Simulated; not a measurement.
Runs of the program on ZrS. The structure is cubic, space group Fm-3m (No. 225). The conventional cell has a = 5.250 Å, b = 5.250 Å, c = 5.250 Å, α = 90.00°, β = 90.00°, γ = 90.00°. Zr (site symmetry m-3m) has 6 S at 2.62 Å as nearest neighbours. Around S (site symmetry m-3m) lie 6 Zr at 2.62 Å.

| task | level | cell | k mesh | atoms under strain | gap on the mesh (eV) | pressure (GPa) | relaxed volume (Å³/atom) |
| --- | --- | --- | --- | --- | --- | --- | --- |
| relaxation of cell and atoms | BLYP+D4 | relaxed | 9 × 9 × 9 | - | - | 0.0 | 18.00 |
| elastic constants | LDA | as given | 7 × 7 × 7 | relaxed | none | (b) | - |
| relaxation of cell and atoms | revPBE+D4 | relaxed | 9 × 9 × 9 | - | none | 0.0 | 17.32 |
| relaxation of cell and atoms | RPBE+D4 | relaxed | 9 × 9 × 9 | - | - | 0.0 | 17.34 |
| relaxation of cell and atoms | BLYP+D3(BJ) | relaxed | 9 × 9 × 9 | - | none | 0.0 | 17.37 |
| relaxation of cell and atoms | revPBE+D3(BJ) | relaxed | 9 × 9 × 9 | - | - | 0.0 | (a) |

Alike in all rows: potentials or basis built-in PAW; no spin polarisation; cutoff (eV) 420; smearing fermi-dirac 0.05 eV.

Problem. Estimate the missing entries.

Solution. (a) 16.92; (b) -9.0.

Caveats: the PAW data sets come from PBE, with cores solved anew for the run's functional, which leaves a small shift of forces and pressure; the plane-wave basis is chosen anew once the cell has moved, so the energies of steps on either side of that aren't comparable (some runs); pairwise dispersion overbinds metals, which lowers pressure and volume (some runs); the cell is more than 3 GPa from zero pressure, which shifts response properties (some runs); elastic constants of metals need much finer meshes, so these are rough (some runs).

A k mesh can miss the band edges, and the runs leave out spin-orbit coupling on Zr.

A gap of «none» marks a metal or a gap under the smearing width.

Runs at the PBE level aren't shown here.

Wall times with 2 atoms in the input: BLYP+D4 cell relaxation, 2.7 s; BLYP+D3(BJ) cell relaxation, 3.4 s; revPBE+D3(BJ) cell relaxation, 3.4 s; revPBE+D4 cell relaxation, 3.6 s; RPBE+D4 cell relaxation, 3.7 s; LDA elastic-constant run, 3.9 s. They ran on 2 threads of Intel Xeon 6975P-C (Granite Rapids). Launch command: `dft run input.yaml --threads 2 --pin off --max-ram 5632MiB --backend cpu --events-out ev --progress --plain --runs-dir out`. The times give a sense of scale, and aren't a controlled comparison. The hosts were shared, and the program was a development build.
